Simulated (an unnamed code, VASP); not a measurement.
# Cr: VASP beside the unnamed code

File INCAR:

```
SYSTEM = Cr
  PREC = Accurate
  ENCUT = 600
  EDIFF = 1E-6
  ISMEAR = 0
  SIGMA = 0.1
  LREAL = .False.
  LASPH = .True.
  NELM = 60
  ALGO = Normal
  ISIF = 3
  LWAVE = .False.
  LCHARG = .False.
  GGA = PS
  IBRION = 2
  NSW = 100
  EDIFFG = -0.01
```

File KPOINTS:

```
Automatic mesh
0
Gamma
  26 26 26
  0 0 0
```

File POSCAR:

```
Cr
1.0
    0.0000000000      1.7923094933      1.7923094933
    1.7923094933      0.0000000000      1.7923094933
    1.7923094933      1.7923094933      0.0000000000
Cr
1
Direct
    0.0000000000      0.0000000000      0.0000000000
```

Input for the unnamed code:

```yaml
crystal:
  lattice:
    - [0.0, 1.7923094933, 1.7923094933]
    - [1.7923094933, 0.0, 1.7923094933]
    - [1.7923094933, 1.7923094933, 0.0]
  atoms:
    - { symbol: Cr, position: [0.0, 0.0, 0.0] }
basis:
  ecutwfc: 420
kpoints:
  mp_grid: { grid: [26, 26, 26] }
hamiltonian:
  xc: pbesol
scf:
  occupations: { method: gaussian, width: 0.1 }
output:
  forces: true
  stress: true
  eigenvalues: true
relax:
  adjacent_minimum: "off"
  f_tol: 0.01
  max_steps: 80
  cell: { stress_tol: 0.05 }
```

Alike in both runs: task relaxation of cell and atoms; functional PBEsol; k mesh 26 × 26 × 26; occupations gaussian, width 0.1 eV; no spin polarisation.

|  | VASP | unnamed code |
| --- | --- | --- |
| version | VASP 6.6.1 | unnamed code |
| potentials or method | VASP PAW PBE potentials, release 64 (Cr_pv) | scalar-relativistic, plane waves, PAW |
| plane-wave cutoff (eV) | 600 | 420 |
| valence electrons in the cell | 12 | 14 |

```tsv
	VASP	unnamed code	unnamed code less VASP
gap on the k mesh at the Fermi level, each at its own relaxed structure (eV)	none	none	-
relaxed volume (Å³/atom)	11.43	11.45	+0.026
relaxed cell length with the largest relative difference (Å)	2.528	2.530	+0.0019
```

A gap of «none» marks a metal or a gap that the smearing closes. The two sets of potentials don't hold the same shells in valence.

Caveats: the PAW data sets were made with another functional, which shifts forces and pressure a little (VASP); the run has no spin polarisation. Spin polarisation is off, so any magnetic state and its effect on volume and gap are missing.
